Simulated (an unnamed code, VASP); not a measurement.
**Cross-check of B27P26 (V_P) between VASP and the unnamed code**

One calculation is typed for both programs; each brings its own data sets. How far apart do they land? The cell is taken from a series of runs on this material, whose earlier steps may have relaxed, scaled, displaced or heated it; both programs get it as it stands.

Main program and level: unnamed code; plane waves, with VASP 6.6.1 beside it; r2SCAN.

### 1. The structure

The cell holds 53 atoms: 27 B and 26 P. Its edges and angles: a = 9.912 Å, b = 9.912 Å, c = 9.912 Å, α = 60.0°, β = 60.0°, γ = 60.0°. It derives from BP (BP (F-43m)). Nearest the centre at fractional (0.250, 0.583, 0.583): B18 at 2.39 Å, B9 at 2.40 Å, B15 at 2.41 Å, B17 at 2.41 Å, P49 at 3.31 Å, P50 at 3.31 Å, P32 at 3.31 Å, P29 at 3.31 Å.

Coordinates:

```xyz
53
Lattice="0.0000 7.0087 7.0087 7.0087 0.0000 7.0087 7.0087 7.0087 0.0000" Properties=species:S:1:pos:R:3 pbc="T T T"
B     7.0076    7.0079    0.0036
B     9.3318    9.3334   14.0129
B    11.6903   11.6924   14.0148
B     9.3318   14.0085    9.3378
B     4.6695    2.3375    2.3419
B     7.0153   11.6921    9.3382
B    11.6903   14.0105   11.6968
B     7.0153    9.3338   11.6964
B     9.5654   11.4590   11.4634
B    13.9925    9.3460    9.3503
B     9.3337    4.6837    9.3627
B    11.6775    7.0308    9.3499
B     9.3337    9.3584    4.6881
B     4.6571    4.6834    4.6877
B     6.7823    7.2334    4.4547
B    11.6775    9.3455    7.0352
B     6.7823    4.4503    7.2378
B     9.5521    7.2202    7.2245
B     7.0084   11.6851    4.6808
B     2.3312    7.0079    4.6800
B    11.6779    9.3460   11.6649
B     9.3399   11.6844    7.0123
B     4.6567    6.9998    7.0042
B     7.0157    9.3584    7.0061
B    11.6779   11.6606    9.3503
B     7.0157    7.0018    9.3627
B     9.3628    9.3455    9.3499
P     3.5014    3.5045    3.5089
P     5.8316    5.8242    3.5039
P     8.1904    8.1849    3.5028
P     5.8316    3.4996    5.8286
P    10.5147    8.1827    5.8305
P     8.1904    3.4984    8.1893
P    10.5147    5.8261    8.1871
P    12.8489    8.1737    8.1780
P     3.4930    5.8410    5.8454
P     5.8304    8.1849    5.8628
P     8.1733   10.5207    5.8457
P     5.8304    5.8585    8.1893
P     8.1581    8.1827    8.1871
P    10.5056   10.5169    8.1780
P     8.1733    5.8413   10.5251
P    10.5056    8.1737   10.5213
P    12.8494   10.5175   10.5218
P     3.5009    8.1776    8.1820
P     5.8365   10.5132    8.1825
P     8.1730   12.8497    8.1741
P     5.8365    8.1781   10.5176
P     8.1562   10.5083   10.5126
P    10.5169   12.8671   10.5115
P     8.1730    8.1697   12.8540
P    10.5169   10.5071   12.8715
P    12.8527   12.8500   12.8543
```

### 2. The unnamed code: single point, r2SCAN

The unnamed code runs on its PAW soft_1 files.

With cell and atoms fixed, the geometry can't cause a difference; cores, projectors, grids and the points listed under the comparison can.

Contents of input.yaml:

```yaml
crystal:
  checkpoint: "../qp2_M1.relax.run"
  host: checkpoint
basis:
  ecutwfc: 500
  xc_grid: 2
hamiltonian:
  xc: r2scan
  pseudopotentials: { kind: paw, paw: { folder: soft_1 } }
kpoints:
  mp_grid: { grid: [2, 2, 2], shift: [0.5, 0.5, 0.5] }
scf:
  occupations: { method: fixed }
  max_iter: 80
output:
  forces: true
  eigenvalues: true
  charged_corrections: { defect_position: [0.25, 0.583333, 0.583333] }
checkpoint:
  read: "../qp2_M1.relax.run"
  write: "../qp2_M1.point_neutral.run"
  compress: false
  write_wavefunctions: false
  write_every: 100000
magnetization:
  spin_polarized: true
  initial_magnetization: 1
  spin_locking: { lock_magnetization: hard }
```

On the command line:

```sh
$ dft run input.yaml --threads 4 --pin off --max-ram 7536MiB --backend cpu --events-out ev --progress --plain --runs-dir out
```

Log:

```text
Warning: the atoms were moved onto the symmetric positions of the space group found under crystal.symmetry.tolerance 1.0e-5 (fractional; no operation is sought that the atoms, as they stand in a round, miss by more than twice it, and no atom is moved by as much as it), and the run uses the moved positions. Before a round's move an operation carried an atom to 1.05e-4 Å from where it should land, the largest such dist [...]
[...]
atom   3  B      0.13038877     0.13432916     0.13038877
  atom   4  P      0.14041043     0.51038552     0.14041043
  atom   5  B     -0.11871049    -0.14615038     0.12285965
  atom   6  P     -0.57863362    -0.14547364     0.14816492
  atom   7  B      0.13122918     0.13151257     0.13406614
  atom   8  P      0.14141165     0.14111910     0.51061879
  atom   9  B      0.00521738     0.00624678     0.00521738
  atom  10  B     -0.13555140    -0.13471479     0.16352830
  atom  11  P     -0.16721030    -0.16834552     0.62319602
  atom  12  B     -0.11898340     0.12319940    -0.14678305
  atom  13  P     -0.57820734     0.14798729    -0.14495977
  atom  14  B     -0.13439767     0.16414581    -0.13439767
  atom  15  P     -0.16732008     0.62248646    -0.16732008
  atom  16  B     -0.38259803     0.41831572     0.41761999
  atom  17  P     -0.08580508     0.06694171     0.06762161
  atom  18  B      0.55490476    -0.01082586    -0.01085165
  atom  19  P      0.03558440     0.00600142     0.00694096
  atom  20  B      0.12285965    -0.14615038    -0.11871049
  atom  21  P      0.14816492    -0.14547364    -0.57863362
  atom  22  B     -0.03073401    -0.52995573    -0.03073401
  atom  23  P      0.00938345    -0.04299285     0.00938345
  atom  24  B      0.12328865    -0.11810269    -0.14773777
  atom  25  P      0.14902347    -0.57870096    -0.14593105
  atom  26  B      0.16352830    -0.13471479    -0.13555140
[...]
atom  46  B     -0.14773777    -0.11810269     0.12328865
  atom  47  P     -0.14593105    -0.57870096     0.14902347
  atom  48  B     -0.01081064     0.55528683    -0.01081064
  atom  49  P      0.00658336     0.03504332     0.00658336
  atom  50  B     -0.14678305     0.12319940    -0.11898340
  atom  51  P     -0.14495977     0.14798729    -0.57820734
  atom  52  B     -0.53032049    -0.03071045    -0.03095601
  atom  53  P     -0.04284390     0.00890082     0.00933754
  max |Σ_I F_I| component: 1.38e-3 eV/Å
--- Band table (eV; the first three rows and the last of 6) ---
  k-point 0 ↑: bands = ["-7.6847", "-6.7448", "-6.1743", "-6.1742", "-6.1145", "-5.8301", "-5.8301", "-5.7307", "-5.6115", "-5.6115", "-5.3344", "-5.0812", "-4.6498", "-4.6498", "-4.4264", "-4.3257", "-4.3257", "-4.0736", "-3.6295", "-3.6295", "-3.6169", "-3.6141", "-3.6141", "-3.4388", "-3.3790", "-3.3789", "-0.8723", "-0.6214", "-0.6214", "-0.6118", "-0.4836", "-0.4255", "-0.4254", "-0.3029", "-0.2704", "-0.2703",  [...]
  k-point 1 ↑: bands = ["-7.3804", "-7.0464", "-6.7391", "-6.4612", "-6.3267", "-5.8145", "-5.5535", "-5.4949", "-5.2425", "-5.0282", "-4.9362", "-4.8627", "-4.7500", "-4.6236", "-4.4220", "-4.3701", "-4.2894", "-4.1890", "-4.0964", "-4.0741", "-4.0315", "-3.6399", "-3.3651", "-3.3197", "-3.2369", "-3.1938", "-1.1947", "-0.8899", "-0.7735", "-0.7069", "-0.5932", "-0.5878", "-0.5376", "-0.4884", "-0.4690", "-0.4032",  [...]
  k-point 2 ↑: bands = ["-7.3803", "-7.0464", "-6.7391", "-6.4612", "-6.3267", "-5.8145", "-5.5534", "-5.4950", "-5.2425", "-5.0282", "-4.9363", "-4.8627", "-4.7500", "-4.6236", "-4.4220", "-4.3701", "-4.2894", "-4.1891", "-4.0964", "-4.0741", "-4.0315", "-3.6399", "-3.3651", "-3.3197", "-3.2369", "-3.1938", "-1.1948", "-0.8900", "-0.7735", "-0.7069", "-0.5932", "-0.5878", "-0.5376", "-0.4883", "-0.4689", "-0.4032",  [...]
  k-point 2 ↓: bands = ["-7.3646", "-7.0315", "-6.7229", "-6.4395", "-6.3095", "-5.7942", "-5.5318", "-5.4843", "-5.2214", "-5.0087", "-4.9200", "-4.8470", "-4.7368", "-4.6138", "-4.4037", "-4.3542", "-4.2748", "-4.1704", "-4.0847", "-4.0661", "-4.0134", "-3.6184", "-3.3574", "-3.3114", "-3.2270", "-3.1886", "-1.1359", "-0.8664", "-0.7501", "-0.6883", "-0.5765", "-0.5719", "-0.5110", "-0.4725", "-0.4391", "-0.3567",  [...]
```

Run time: 1.8 min. Hardware: 4 threads of Arm Neoverse V1, shared host; peak memory 3.2 GiB.

### 3. VASP: single point, r2SCAN

The same cell, functional and mesh now go to VASP, with its own data sets.

Lines of VASP's logs that name or quote its potential files are left out.

Contents of INCAR:

```
SYSTEM = B27P26
PREC = Accurate
ENCUT = 460
EDIFF = 1E-06
NELM = 200
ISMEAR = 0
SIGMA = 0.01
LREAL = Auto
ALGO = Normal
METAGGA = R2SCAN
LASPH = .TRUE.
NBANDS = 144
ISPIN = 2
MAGMOM = 0 0.01 0 0.01 0 0 0 0 0.11 0.01 0 0 0 0 0.11 0 0.11 -0 0 0 0.01 0 0.01 0 0.01 0 0 -0 -0 -0 -0 0 -0 0 0 -0 -0 0 -0 0 0 0 0 0 -0 -0 -0 -0 -0 -0 -0 -0 0
LORBIT = 11
LWAVE = .FALSE.
LCHARG = .FALSE.
ISIF = 2
ISYM = 2
NUPDOWN = 1
GGA_COMPAT = .FALSE.
LMIXTAU = .TRUE.
KPAR = 2
```

Contents of POSCAR:

```
B27P26
1.0
    0.0000000000      7.0086929125      7.0086929125
    7.0086929125      0.0000000000      7.0086929125
    7.0086929125      7.0086929125      0.0000000000
B P
27 26
Direct
    0.0002765294      0.0002345344      0.9996135735
    0.9997962653      0.9995587089      0.3318988496
    0.9999647446      0.9996696018      0.6683072589
    0.9997962653      0.3325198105      0.9989377480
    0.0007062875      0.3334298327      0.3328088718
    0.9998232960      0.3325468412      0.6684001258
    0.9999647446      0.6689282198      0.9990486409
    0.9998232960      0.6690210867      0.3319258803
    0.9528873410      0.6827060358      0.6820850749
    0.3355656491      0.9985359250      0.9979149641
    0.3362046746      0.9996696018      0.3320673289
    0.3355286299      0.9985093436      0.6676312142
    0.3362046746      0.3326882898      0.9990486409
    0.3362975415      0.3325468412      0.3319258803
    0.3499824906      0.2856108862      0.6820850749
    0.3355286299      0.6682521751      0.9978883827
    0.3499824906      0.6827060358      0.2849899253
    0.3490355988      0.6817591440      0.6811381831
    0.6675666252      0.0002901704      0.9996692095
    0.6675109892      0.0002345344      0.3323791137
    0.6658123799      0.9985359250      0.6676682334
    0.6675109892      0.3330000746      0.9996135735
    0.6668351637      0.3325198105      0.3318988496
    0.6669460566      0.3326882898      0.6683072589
    0.6658123799      0.6682891943      0.9979149641
    0.6669460566      0.6689282198      0.3320673289
    0.6657857984      0.6682521751      0.6676312142
    0.2505455654      0.2500994794      0.2494785185
    0.2494485820      0.2504948139      0.5815511663
    0.2494970129      0.2502792873      0.9183276622
    0.2494485820      0.5821721272      0.2498738530
    0.2495847842      0.5823083294      0.9179233227
    0.2494970129      0.9189486231      0.2496583264
    0.2495847842      0.9185442836      0.5816873685
    0.2498899482      0.9169484562      0.9163274953
    0.5845148989      0.2494995529      0.2488785920
    0.5862250779      0.2502792873      0.5815995972
    0.5844978800      0.2495598909      0.9166004643
    0.5862250779      0.5822205581      0.2496583264
    0.5858207384      0.5823083294      0.5816873685
    0.5842249110      0.5826134934      0.9163274953
    0.5844978800      0.9172214252      0.2489389300
    0.5842249110      0.9169484562      0.5819925325
    0.5842636301      0.9169871753      0.9163662144
    0.9173399508      0.2500634960      0.2494425351
    0.9173759342      0.2500994794      0.5826481497
    0.9167760077      0.2494995529      0.9166174832
    0.9173759342      0.5832691106      0.2494785185
    0.9177712687      0.5821721272      0.5815511663
    0.9175557421      0.5822205581      0.9183276622
    0.9167760077      0.9172384441      0.2488785920
    0.9175557421      0.9189486231      0.5815995972
    0.9168363457      0.9172214252      0.9166004643
```

Contents of KPOINTS:

```
Points of the shifted mesh
8
Reciprocal
 0.2500000000  0.2500000000  0.2500000000 1
 0.2500000000  0.2500000000  0.7500000000 1
 0.2500000000  0.7500000000  0.2500000000 1
 0.2500000000  0.7500000000  0.7500000000 1
 0.7500000000  0.2500000000  0.2500000000 1
 0.7500000000  0.2500000000  0.7500000000 1
 0.7500000000  0.7500000000  0.2500000000 1
 0.7500000000  0.7500000000  0.7500000000 1
```

The projector-augmented-wave data sets are B and P (PBE family, release 64).

On the command line:

```sh
$ mpirun -np 8 vasp_std
```

Log:

```text
[banner, memory and clock lines left out]
running    8 mpi-ranks, on    1 nodes
[...]
|                                                                             |
|           W    W    AA    RRRRR   N    N  II  N    N   GGGG   !!!           |
|           W    W   A  A   R    R  NN   N  II  NN   N  G    G  !!!           |
|           W    W  A    A  R    R  N N  N  II  N N  N  G       !!!           |
|           W WW W  AAAAAA  RRRRR   N  N N  II  N  N N  G  GGG   !            |
|           WW  WW  A    A  R   R   N   NN  II  N   NN  G    G                |
|           W    W  A    A  R    R  N    N  II  N    N   GGGG   !!!           |
|                                                                             |
|     For optimal performance we recommend to set                             |
|       NCORE = 2 up to number-of-cores-per-socket                            |
|     NCORE specifies how many cores store one orbital (NPAR=cpu/NCORE).      |
|     This setting can greatly improve the performance of VASP for DFT.       |
[...]
|                                                                             |
|     You enforced a specific xc type in the INCAR file but a different       |
|     [... a line on the potential file left out ...]
|     I HOPE YOU KNOW WHAT YOU ARE DOING!                                     |
|                                                                             |

 LDA part: xc-table for (None), standard interpolation
 POSCAR, INCAR and KPOINTS ok, starting setup
[...]
entering main loop
       N       E                     dE             d eps       ncg     rms          rms(c)
DAV:   1     0.499750669388E+03    0.49975E+03   -0.87173E+04  4608   0.121E+03
DAV:   2    -0.431681484854E+03   -0.93143E+03   -0.87902E+03  5592   0.214E+02
DAV:   3    -0.494370254284E+03   -0.62689E+02   -0.61694E+02  5728   0.525E+01
DAV:   4    -0.495933516290E+03   -0.15633E+01   -0.15511E+01  5800   0.868E+00
[...]
DAV:  19    -0.449746476817E+03   -0.23384E-04   -0.11871E-03  5728   0.394E-02    0.825E-03
DAV:  20    -0.449746485082E+03   -0.82642E-05   -0.65852E-05  5840   0.122E-02    0.102E-02
DAV:  21    -0.449746485695E+03   -0.61376E-06   -0.12410E-06  3448   0.212E-03
   1 F= -.44974649E+03 E0= -.44974646E+03  d E =-.594132E-04  mag=     0.9999
```

Hardware: 8 MPI ranks of AMD EPYC 9R45 (Zen 5), shared host.

OUTCAR, selected parts (step 3):

```text
  FREE ENERGIE OF THE ION-ELECTRON SYSTEM (eV)
  ---------------------------------------------------
  free  energy   TOTEN  =      -449.7464856953 eV

  energy  without entropy=     -449.7464262821  energy(sigma->0) =     -449.74645599

 magnetization (x)
# of ion       s       p       d       tot
------------------------------------------
    1        0.000   0.002   0.000   0.002
    2        0.002   0.004   0.000   0.006
    3        0.000   0.002   0.000   0.003
    4        0.002   0.004   0.000   0.006
    5        0.001   0.001   0.000   0.002
    6        0.001   0.003   0.000   0.004
    7        0.000   0.002   0.000   0.003
    8        0.001   0.003   0.000   0.004
    9        0.019   0.115   0.000   0.133
   10        0.006   0.005   0.000   0.011
   11        0.000   0.002   0.000   0.003
   12        0.003   0.000   0.000   0.003
   13        0.000   0.002   0.000   0.003
[...]
--------------------------------------------------
tot          0.101   0.331   0.000   0.431

[... 1 further part left out ...]
```

The run ends at a pressure of -12.18 GPa, with forces up to 0.69 eV/Å.

### 4. Side by side

Known differences besides the potentials themselves: VASP starts from the moments at which the unnamed code ended; VASP keeps PBE cores, the unnamed code makes them for the functional; fixed occupations in the unnamed code, narrow Gaussian smearing in VASP; the cutoff is 500 eV in the unnamed code and 460 eV in VASP (PREC = Accurate, projectors in real space); site moments are counted in spheres of each program's own size. Total energies have different zeros and are not compared.

Compared:

```tsv
quantity	unnamed code	VASP	difference
total moment, fixed by the input (μB)	1.00	1.00	0.00
moment on B15 (μB)	0.11	0.13	-0.02
moment on B9 (μB)	0.11	0.13	-0.02
moment on B17 (μB)	0.11	0.13	-0.02
```

Forces on 7 of the 53 atoms, those with the largest forces and the largest differences (eV/Å; atoms numbered as in POSCAR):

```tsv
atom	unnamed code x, y, z	VASP x, y, z
B9	-0.383, 0.418, 0.418	-0.375, 0.412, 0.412
B15	0.419, -0.382, 0.419	0.412, -0.375, 0.412
B17	0.418, 0.418, -0.383	0.412, 0.412, -0.375
P30	-0.579, -0.145, 0.148	-0.585, -0.146, 0.150
P32	-0.167, -0.168, 0.623	-0.167, -0.167, 0.633
P34	-0.167, 0.622, -0.167	-0.167, 0.633, -0.167
P40	0.623, -0.168, -0.167	0.633, -0.167, -0.167
```

The forces differ by 3.1 meV/Å r.m.s., which is 1.3 % of the r.m.s. force of 0.238 eV/Å (both taken over all components).

### 5. Outcome

| Quantity | Value |
| --- | --- |
| r.m.s. force difference (single point, r2SCAN) | 1.3 % of the r.m.s. force |

The r.m.s. force difference is 1.3 % of the r.m.s. force (single point, r2SCAN), within the 3 % picked in this series as the mark of a large difference. Such differences can come from data sets, numerical settings and the points named under the comparisons, not from the functional's error against experiment.

[Lines on the potential files, build, host, timing and source positions are cut from VASP's logs without a mark.]

[Logs are printed without paths, hosts, clocks, repeated set-up lines and the standing remarks that a program may print on its own settings, such as how far it seeks lower states.]

[Hosts, paths, dates, database ids (printed as entryN), source tags and the programs' standing remarks are cut or masked in the printed files.]

[VASP runs that did not converge can be left out without a line of their own.]
